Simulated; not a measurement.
**Charge transition levels of the V on the K site in KF, term by term**

Theory: DFT PBE, scalar-relativistic, plane waves, PAW. (420 eV cutoff, 2×2×2 k-mesh, shifted by half a step, Gaussian smearing of 0.01 eV, collinear spin)

Host crystal, relaxed:

```
K F
1.0
     0.00000    2.71033    2.71033
     2.71033    0.00000    2.71033
     2.71033    2.71033    0.00000
K F
1 1
Direct
  0.00000 0.00000 0.00000
  0.50000 0.50000 0.50000
```

The V on the K site was set at (0.000, 0.000, 0.000) of the host cell, in a supercell of 32 sites (637 Å³), relaxed at fixed cell in each charge q. In charges +1, 0, -1 some atom moved by up to 0.6 Å, so the relaxed defect can differ in kind from the start: near the site, 6 F at 2.71 Å became 6 F at 2.17 Å (charge +1); 6 F at 2.17 Å (charge 0); 6 F at 2.15 Å (charge -1). The host's Kohn–Sham gap is 5.96 eV and its static dielectric constant 6.5 (mean). For each charge: the supercell's free energy over the neutral one with q electrons exchanged at the valence band top, F(q) − F(0) + qE_v; the image-charge term; and the term that aligns the potential far from the defect with the host's.

```
 q F(q) − F(0) + qE_v (eV) image charge (eV) alignment (eV)
+1                   -6.176              0.370          -0.143
 0                    0.000              0.000           0.000
-1                    6.452              0.370          -0.089
```

Q: Add the terms and find the levels between neighbouring charges, ε(q/q′) = [A(q′) − A(q)]/(q − q′), with and without the two corrections.

A: A(q): -5.949 eV for +1, 0.000 eV for 0, 6.733 eV for -1.
```json
{"level": "(+1/0)", "corrected (eV over E_v)": "5.95", "uncorrected (eV)": "6.18"}
{"level": "(0/-1)", "corrected (eV over E_v)": "6.73", "uncorrected (eV)": "6.45"}
```

As a check, a point charge in a simple cubic cell of this volume has q²αe²/(2εL) = 0.363 q² eV (e² = 14.40 eV Å, α = 2.837, L = 8.60 Å); the shape of the real cell can change it somewhat. The term grows as q², so it pushes donor levels down and acceptor levels up. The program doubts the alignment for q = +1, so levels beside it are uncertain by about that term.

Q: Which of these charges is lowest with the Fermi level at the valence band top, at mid-gap and at the conduction band bottom?

A: The line A(q) + qE_F that lies lowest gives the charge: +1 at E_F = 0.00 eV, +1 at E_F = 2.98 eV, 0 at E_F = 5.96 eV. (0/-1) falls outside this Kohn–Sham gap, so the change of charge isn't reached within it; the real gap is usually wider and may hold a localised level, while a level that comes from a carrier in the host's bands only marks the band edge and moves with it. In charge 0, -1 the cell has partly filled levels, from a carrier spread over the host's bands, a defect level that the small cell broadens into a band, or a degenerate defect level that the symmetric start can't split, so the levels beside it are doubtful. In charge -1 the extra carrier may sit in the host's bands, sampled away from their edge; a term of -0.67 eV would put the level beside it at that edge (it also undoes corrections that don't apply to a spread carrier) and isn't included above. Charges beyond those computed could lie lower near the band edges.

Q: The neutral defect forms at 4.63 eV with atoms taken from and returned to the elements. What are the formation energies at those three Fermi levels, and what share of sites would hold the defect at 1200 K with E_F at mid-gap, if the host still stood at that temperature?

A: E_f = E_f(0) + A(q) + qE_F = -1.32, 1.66, 4.63 eV. In the dilute limit the share is exp(−E_f/k_BT) = exp(−1.662/0.1034) = 1.0×10⁻⁷, leaving out degeneracy and vibrational entropy. A negative value marks a Fermi level that can't be reached at these chemical potentials: the defect would form first and pull it back. Both elements stand at their elemental potentials, a limit that the host or competing compounds often put out of reach. The small cell and the narrow Kohn–Sham gap leave errors of tenths of an eV or more, which change the share by orders of magnitude.

Timing: 7 of the runs behind this took 3.8 to 32 s of wall time each (median 7.1 s), on 1 to 4 threads of AMD EPYC 9R45 (Zen 5) or Arm Neoverse V1 (where recorded). Of these: PBE single point, 7.1 s on 4 threads; PBE relaxation (3 runs), 8.8 to 32 s each on 4 threads. Launch command of the longest: `dft run input.yaml --threads 4 --pin off --max-ram 6144MiB --backend cpu --events-out ev --progress --plain --runs-dir out`. This isn't a like-for-like benchmark. Some machines were shared with other jobs. The program was a development build.
